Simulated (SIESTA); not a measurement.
InAs under changes of volume

One of the cells (28.529 Å³/atom); the others are scaled copies at fixed shape and fractional positions:

```
In As
1.0
     4.31140    0.00000    0.00000
    -2.15570    3.73378    0.00000
     0.00000    0.00000    7.08879
In As
2 2
Direct
  0.33333 0.66667 0.00059
  0.66667 0.33333 0.50059
  0.33333 0.66667 0.37491
  0.66667 0.33333 0.87491
```

Measurements of this composition are mostly on another form, of space group No. 216.

- Program: SIESTA 5.4.2
- Functional: PBE
- Potentials or basis: PseudoDojo 0.4 stringent (PBE files)
- Basis: DZP (energy shift 0.002 Ry; radii capped at 9.5 bohr)
- Grid cutoff: 500 Ry
- Energy shift: 0.002 Ry
- k mesh: 7 × 7 × 4
- Occupations: fermi-dirac, width 0.05 eV
- Spin: no spin polarisation

```csv
volume (Å³/atom),energy over the lowest point (meV/atom),pressure (GPa),gap on the mesh (eV),largest force (eV/Å)
26.817,?,?,?,?
27.387,12.36,3.1,0.86,0.107
27.958,3.49,1.8,0.71,0.103
28.529,0.00,0.3,0.56,0.115
29.099,1.19,-1.0,0.43,0.133
29.670,6.68,-2.0,0.29,0.116
30.240,15.62,-3.0,0.17,0.089
```

Question: What does the run at 26.817 Å³/atom give?

Answer: Energy over the lowest point 26.03 meV/atom; pressure 4.6 GPa; gap on the mesh 1.02 eV; largest force 0.087 eV/Å.

Worked out: A Birch-Murnaghan fit of order 3 (a polynomial in V^(-2/3)) to the other rows has its minimum at 28.65 Å³/atom with B0 = V·E''(V) = 65 GPa and B' = 5.7 at fixed shape and positions, which overstates the stiffness. It gives 27.40 meV/atom at 26.817 Å³/atom, against the run's 26.03, and -dE/dV = 5.2 GPa, against 4.6. A straight line through the other rows of the gap, of slope -6.98 eV per unit of ln V (its deformation potential), extrapolates to 1.00 eV, against the run's 1.02.

Energies are extrapolated to zero smearing.

Caveats: semicore shells carry a single zeta, which can move pressures by several GPa and volumes by a few percent; the valence orbitals were made in a potential fitted to the semicore shell under them, which widens gaps by tenths of an eV or more; spin-orbit coupling is left out, which moves the levels of the heavy elements; an odd mesh through Γ misses points on the zone boundary, where band edges often lie; the basis of atomic orbitals isn't converged, which shifts pressures, moduli and gaps; the real-space grid breaks translation symmetry, so forces needn't sum to zero (some runs).

Time and hardware: 7 timed runs behind this (PBE single point; inputs of 4 atoms) took 1.7 to 1.8 min of wall time each (median 1.8 min), on one thread of Arm Neoverse V1. Launch command of the longest: `siesta < InAs.fdf > InAs.out 2>&1`. The hosts were shared, so the times are rough.
